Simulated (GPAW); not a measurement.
Crystal: CuCl.

```
CELL_PARAMETERS angstrom
3.91000 0.00000 0.00000
-1.95500 3.38616 0.00000
0.00000 0.00000 6.42000
ATOMIC_POSITIONS crystal
Cu 0.66667 0.33333 0.50000
Cu 0.33333 0.66667 0.00000
Cl 0.66667 0.33333 0.88500
Cl 0.33333 0.66667 0.38500
```

Base run:

| Item | Value |
| --- | --- |
| Program | GPAW 26.7.0 |
| Functional | PBEsol |
| Potentials or basis | PAW data sets generated in the run's folder for this functional |
| Cutoff | 600 eV |
| Basis | pw |
| k mesh | 7 × 7 × 4 |
| Occupations | fermi-dirac, width 0.05 eV |
| Spin | no spin polarisation |
| Hubbard terms | Cu d U = 3 eV |

Its results: band gap on the k mesh 0.97 eV, direct; pressure -4.6 GPa; largest force 0.062 eV/Å.

**Question.** After a change of settings the same cell gave: band gap on the k mesh 2.04 eV, direct; pressure -3.4 GPa; largest force 0.089 eV/Å. Which change was it?
A. hubbard terms from Cu d U = 3 eV to none
B. hubbard terms from Cu d U = 3 eV to Cu d U = 8 eV
C. hubbard terms from Cu d U = 3 eV to Cu d U = 4 eV

**Answer.** B.

Caveats: with these Cu and Au data sets, volumes or pressures lay over 1.5 % or 2 GPa off other programs in two to four cells of ten.

Wall-clock times with 4 atoms in the input: PBEsol+U band structure (6 runs), 4.6 to 5.4 min each; PBEsol band structure, 5.7 min. They ran on one thread of Intel Xeon at 2.5 GHz (Skylake/Cascade Lake). This isn't a like-for-like benchmark. The hosts were shared with other jobs, which can slow a run.
